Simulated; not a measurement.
## Si7Ge: relaxed-ion elastic tensor

The calculation used an electronic-structure code, DFT PBE, scalar-relativistic, plane waves, PAW. Plane waves to 420 eV; Γ-centred k mesh 8×8×8; fixed occupations. No spin polarisation.

The cell, relaxed at this level:
```xyz
8
Lattice="5.5009 0.0000 0.0000 0.0000 5.5009 0.0000 0.0000 0.0000 5.5009" Properties=species:S:1:pos:R:3 pbc="T T T"
Si    1.3914    1.3914    1.3914
Si    0.0000    2.7505    2.7505
Si    2.7505    2.7505    0.0000
Si    2.7505    0.0000    2.7505
Si    4.1095    1.3914    4.1095
Si    4.1095    4.1095    1.3914
Si    1.3914    4.1095    4.1095
Ge    0.0000    0.0000    0.0000
```

Question: Give the relaxed-ion elastic constants (GPa, Voigt order xx yy zz yz xz xy, on the axes of the cell above).

Answer:
C11 = 147.2, C12 = 54.1, C13 = 54.1, C22 = 147.2, C23 = 54.1, C33 = 147.2, C44 = 72.5, C55 = 72.5, C66 = 72.5 GPa; the others vanish.

Question: Is the crystal stable against homogeneous strain?

Answer: Yes: the least eigenvalue of the tensor is 72.5 GPa.

Question: And the moduli of a polycrystal (Hill averages)?

Answer: B = 85 GPa, G = 61 GPa, E = 147 GPa, ν = 0.21.

Whether Si7Ge exists in this form wasn't checked.

Cost: 1 run of about 6.2 core-minutes, on AMD EPYC 9R45 (Zen 5) (shared hosts).